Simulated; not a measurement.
# HfSiPt: input and output

Input file of the program:

```yaml
crystal:
  lattice:
    - [6.531651, 0.0, 0.0]
    - [0.0, 3.872714, 0.0]
    - [0.0, 0.0, 7.486116]
  atoms:
    - { symbol: Si, position: [0.7573, 0.25, 0.6223] }
    - { symbol: Si, position: [0.7427, 0.75, 0.1223] }
    - { symbol: Si, position: [0.2573, 0.25, 0.8777] }
    - { symbol: Si, position: [0.2427, 0.75, 0.3777] }
    - { symbol: Hf, position: [0.0257, 0.25, 0.1779] }
    - { symbol: Hf, position: [0.4743, 0.75, 0.6779] }
    - { symbol: Hf, position: [0.5257, 0.25, 0.3221] }
    - { symbol: Hf, position: [0.9743, 0.75, 0.8221] }
    - { symbol: Pt, position: [0.1448, 0.25, 0.5631] }
    - { symbol: Pt, position: [0.3552, 0.75, 0.0631] }
    - { symbol: Pt, position: [0.6448, 0.25, 0.9369] }
    - { symbol: Pt, position: [0.8552, 0.75, 0.4369] }
  symmetry: { tolerance: 0.0003 }
kpoints:
  mp_grid: { grid: [5, 9, 5], shift: [0, 0, 0] }
  band_path:
    path:
      - [0.0, 0.0, 0.0]
      - [0.5, 0.0, 0.0]
      - [0.5, 0.5, 0.0]
      - [0.0, 0.5, 0.0]
      - [0.0, 0.0, 0.0]
      - [0.0, 0.0, 0.5]
      - [0.5, 0.0, 0.5]
      - [0.5, 0.5, 0.5]
      - [0.0, 0.5, 0.5]
      - [0.0, 0.0, 0.5]
      - [0.5, 0.0, 0.0]
    npoints: 6
magnetization:
  spin_polarized: false
scf:
  occupations: { method: fermi_dirac }
  lower_state_search: "off"
  max_iter: 200
hamiltonian:
  pseudopotentials: { kind: paw }
  xc: pbe
basis:
  ecutwfc: 420
  fft_grid_basis: typed
output:
  forces: true
  stress: true
  eigenvalues: true
  bader: true
  populations: true
  elf: true
  write_potential: true
  volumetric_format: npy
  dos:
    e_range: [-12, 8]
    de: 0.05
    projected: { site_lists: { Hf: [Hf], Pt: [Pt], Si: [Si] } }
checkpoint:
  read: saved_state
```

The saved state is an earlier solution for the same cell, perhaps on another mesh. 

Output (shortened):

```
Pseudopotentials: kind: paw
Pseudopotential: Si, paw, valence charge 4, recommended cutoff 420 eV (normal), Si.paw
Pseudopotential: Hf, paw, valence charge 26, recommended cutoff 420 eV (normal), Hf.paw
Pseudopotential: Pt, paw, valence charge 18, recommended cutoff 420 eV (normal), Pt.paw
Functional definition: PBE
  exchange = pbe_x(kappa = kappa, mu = beta*pi^2/3)
  correlation = pbe_c(beta = beta)
Crystal: 12 atoms, lattice volume = 189.363 Å³
Basis set: ecut = 420 eV, 3697 PW (Γ), exchange–correlation on 90×54×108 points (8 copies of the dense FFT grid, shifted against one another)
Bands: 116, of which v1, the nominal top of the filled ones, is band 96 counted from 1 (95 counted from 0)
Symmetry: 8 space group operations
Space group: Pnma (ITA 62), of the structure as read, at distance tolerance 1.7e-3 Å
k-points: 45 of 225
Initial density: read from a saved state, or passed on in memory by an earlier SCF of this step, an earlier step, the calling program or the single point that the run made first
Functional: x = pbe(κ = 0.804, μ = 0.2195), c = pbe(β = 0.0667)
SCF iter   1: F=—  Δρ=9.61e-4  dr2=1.68e-3
SCF iter   2: F=—  Δρ=5.83e-4  dr2=7.12e-4
SCF iter   3: F=—  Δρ=1.36e-4  dr2=4.99e-5
SCF iter   4: F=—  Δρ=9.14e-5  dr2=1.77e-5
SCF iter   5: F=—  Δρ=2.33e-5  dr2=1.55e-6
SCF iter   6: F=—  Δρ=6.64e-6  dr2=1.06e-7
SCF iter   7: F=-115533.7661 eV  Δρ=2.59e-6  dr2=1.89e-8
Free energy (F): -115533.7661 eV
Harris-Foulkes:  -115533.7661 eV  (|F-HF|=1.28e-8)
Internal energy: -115533.7020 eV  (E = F + TS)
E sigma→0 (E₀):  -115533.7341 eV
Entropy (-TS):   -0.0641 eV (-5.344 meV/atom)
Fermi energy:    20.5651 eV
--- Per-component energies (eV) ---
  E_band       = -379.7366
  E_kinetic    = 4429.2694
  E_local      = -28488.1356  (includes V_loc(G=0)·N_el)
  E_nonlocal   = -4086.9053
  E_hartree    = 12857.1226
  E_xc         = -2483.5106
  E_vxc        = -2484.6741  (∫ρ·V_xc dr)
  E_paw        = -67573.0881  (= ΣΔE_a)
  E_vpaw       = 4536.4481  (= ΣTr[D̂ρ^β])
  E_aug_tail   = 0.0008  (compensation charges beyond the density's cutoff)
  E_ewald      = -30188.4552
  E_smearing   = -0.0641  (= −TS)
--- Stress (GPa, compression-positive) ---
        6.2853       0.0000       0.0000
        0.0000       6.2785       0.0000
        0.0000       0.0000       6.7907
  P = ⅓ Tr σ = 6.4515 GPa (64.515 kbar)
--- Löwdin populations: 12 sites ---
  site symbol       q [e]
     0     Si      4.3542
     1     Si      4.3542
     2     Si      4.3542
     3     Si      4.3542
     4     Hf     25.7882
     5     Hf     25.7882
     6     Hf     25.7882
     7     Hf     25.7882
     8     Pt     17.5732
     9     Pt     17.5732
    10     Pt     17.5732
    11     Pt     17.5732
  spilling = 0.0059 (of n_electrons = 192.0000)
--- Bader charges: 12 sites ---
  site symbol  charge [e]  shift [e]
     0     Si     -0.0995     0.0043
     1     Si     -0.0995     0.0043
     2     Si     -0.0995     0.0043
     3     Si     -0.0994     0.0043
     4     Hf      1.5702     0.0002
     5     Hf      1.5702     0.0002
     6     Hf      1.5702     0.0002
     7     Hf      1.5702     0.0002
     8     Pt     -1.4708     0.0045
     9     Pt     -1.4707     0.0045
    10     Pt     -1.4708     0.0045
    11     Pt     -1.4708     0.0045
```

Origin: a database entry at a rescaled volume.

Timing: the run behind this (12 atoms in its input) needed 3.4 min of wall time on one thread (processor not recorded). The program was a development build.
